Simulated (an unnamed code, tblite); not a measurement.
Rb$_{2}$PdBr$_{6}$: GFN2-xTB, run from Python

These are simulated results from tblite 0.8.0, not measurements. The cell began as a measured structure and was relaxed with r2SCAN in plane waves (unnamed code). All runs are without spin polarisation.

It is cubic, Fm-3m (No. 225); conventional cell a = 10.485 Å, 32.02 Å³ an atom. Rb has 12 Br at 3.71 Å; Pd has 6 Br at 2.49 Å; Br has 1 Pd at 2.49 Å and 4 Rb at 3.71 Å.

tblite solves periodic systems at the zone centre alone, so the script builds a cluster of 1×1×1 conventional cells (36 atoms), which folds in a coarse mesh of k points.

Input script:

```python
import json
from ase import Atoms
from ase.build import make_supercell
from ase.units import Bohr, GPa, Hartree
from tblite.interface import Calculator

atoms = Atoms(['Rb', 'Rb', 'Pd', 'Br', 'Br', 'Br', 'Br', 'Br', 'Br'],
              cell=[[0.0, 5.2425222, 5.2425222], [5.2425222, 0.0, 5.2425222], [5.2425222, 5.2425222, 0.0]],
              scaled_positions=[[0.25, 0.25, 0.25], [0.75, 0.75, 0.75], [0.0, 0.0, 0.0], [0.762518621, 0.237481379, 0.237481379], [0.237481379, 0.762518621, 0.237481379], [0.237481379, 0.762518621, 0.762518621], [0.762518621, 0.237481379, 0.762518621], [0.237481379, 0.237481379, 0.762518621], [0.762518621, 0.762518621, 0.237481379]],
              pbc=True)
cluster = make_supercell(atoms, [[-1, 1, 1], [1, -1, 1], [1, 1, -1]])
calc = Calculator('GFN2-xTB', cluster.numbers, cluster.positions / Bohr, lattice=cluster.cell[:] / Bohr, periodic=cluster.pbc)
calc.set('temperature', 0.02 / Hartree)
calc.set('max-iter', 150)
res = calc.singlepoint()
levels = res.get('orbital-energies') * Hartree
nv = round(res.get('orbital-occupations').sum() / 2)
cells = len(cluster) // len(atoms)
out = {'energy_per_cell': res.get('energy') * Hartree / cells, 'homo': levels[nv - 1], 'lumo': levels[nv],
       'stress': (-res.get('virial') * Hartree / cluster.get_volume() / GPa).tolist(), 'charges': res.get('charges')[:len(atoms)].tolist(), 'electrons': 2 * nv / cells}
json.dump(out, open('results.json', 'w'))
for key, value in out.items():
    print(key, value)
```

Command: `python run.py`.

Output:

```
------------------------------------------------------------
  cycle        total energy    energy error   density error
------------------------------------------------------------
      1     -119.1285881182  -1.1919520E+02   2.8105367E-01
      2     -119.7421799587  -6.1359184E-01   2.6698616E-01
      3     -120.0369865440  -2.9480659E-01   1.3355636E-01
      4     -120.1068320081  -6.9845464E-02   3.7836303E-02
      5     -120.1771223829  -7.0290375E-02   2.9238584E-02
      6     -120.1812182964  -4.0959135E-03   9.0990648E-03
      7     -120.1816045436  -3.8624718E-04   2.4673764E-03
      8     -120.1819304293  -3.2588572E-04   3.4545154E-04
      9     -120.1819293786   1.0507660E-06   2.2227096E-04
     10     -120.1819306584  -1.2797991E-06   2.4497964E-05
     11     -120.1819306542   4.2029029E-09   1.3649500E-05
------------------------------------------------------------

energy_per_cell -817.5792270460033
homo -11.911784972714175
lumo -10.854873915916263
stress [[-0.48694252255370546, -9.570193246599041e-06, -9.570192746502088e-06], [-9.570193246805883e-06, -0.4869425225536849, -9.570191548197217e-06], [-9.5701927464419e-06, -9.57019154818177e-06, -0.48694252255319276]]
charges [0.6569386092974938, 0.6569323587232915, -0.22696312134928387, -0.1811360020781757, -0.18113600207851172, -0.18113445509584086, -0.18113445509558582, -0.1811360020768247, -0.18113445509658907]
electrons 54.0
```

The cycle table is in hartree for the whole cluster, and the lines after it are in eV (the energy for one cell). The printed stress is in GPa and positive in compression, and the pressure is its mean diagonal.

GFN2-xTB gives a gap of 1.06 eV. On the same cell, plane-wave PBE (unnamed code, 4×4×4 k points and the special points) gives a gap of 0.53 eV and r2SCAN a gap of 0.71 eV; on shared hosts these took about 9.5 and 23 core-seconds on the 9-atom cell. Semilocal gaps usually lie below measured ones. xTB was fitted to molecules, so gaps, charges and pressures of solids can be far off, and the gap also depends on the size of the cluster.

The same script was run on cells scaled at fixed shape and fractional coordinates:

```csv
volume (Å³/atom),energy (meV/atom),"pressure (GPa, positive in compression)",gap (eV)
28.18,32.5,3.50,1.31
30.10,4.9,1.22,1.18
32.02,0.0,-0.49,1.06
33.94,12.0,-1.54,0.94
35.86,35.6,-2.39,0.84
```

A Birch-Murnaghan fit puts the minimum at 31.52 Å³/atom, 1.6 % below the given cell, with a bulk modulus of 24.4 GPa at fixed shape.

xTB was fitted mostly to molecules, and a small cluster samples few k points, so gaps, pressures and kinks along a curve can be far from a solid's.

Spin-orbit coupling is left out.
